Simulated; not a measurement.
Here is a calculation.

Contents of input.yaml:

```yaml
crystal:
  lattice:
    - [1.9171589926, 1.1068722605, 3.0685595079]
    - [-1.9171589926, 1.1068722605, 3.0685595079]
    - [0.0, -2.2137445209, 3.0685595079]
  atoms:
    - { symbol: Cu, position: [0.987294, 0.987294, 0.987294] }
    - { symbol: Cl, position: [0.245706, 0.245706, 0.245706] }
hamiltonian:
  xc: pbe
  pseudopotentials: { kind: paw }
kpoints:
  mp_grid: { grid: [8, 8, 8] }
scf:
  occupations: { method: fixed }
output:
  eigenvalues: true
dielectric:
  method: response
```

Potentials or basis: built-in PAW.

Run with:

```console
$ dft run input.yaml --threads 2 --pin off --max-ram 5632MiB --backend cpu --events-out ev --progress --plain --runs-dir out
```

**Question.** Predict the electronic dielectric tensor (diagonal).

**Answer.** 5.40, 5.40, 4.98.

**Question.** What does it give for the Born charges (mean of the diagonal)?

**Answer.** Cu +1.11; Cl -1.11 e.

**Question.** What does it give for the band gap on the k mesh?

**Answer.** 0.54 eV, direct.

Born effective charge tensors (e):
atom 1, Cu
```
1.13 0.00 0.00
0.00 1.13 0.00
0.00 0.00 1.07
```
atom 2, Cl
```
-1.13  0.00  0.00
 0.00 -1.13  0.00
 0.00  0.00 -1.07
```

Caveat: the gap is small at this level, which inflates the dielectric constant. A hybrid or GW would open this gap; PBE tends to underestimate it.
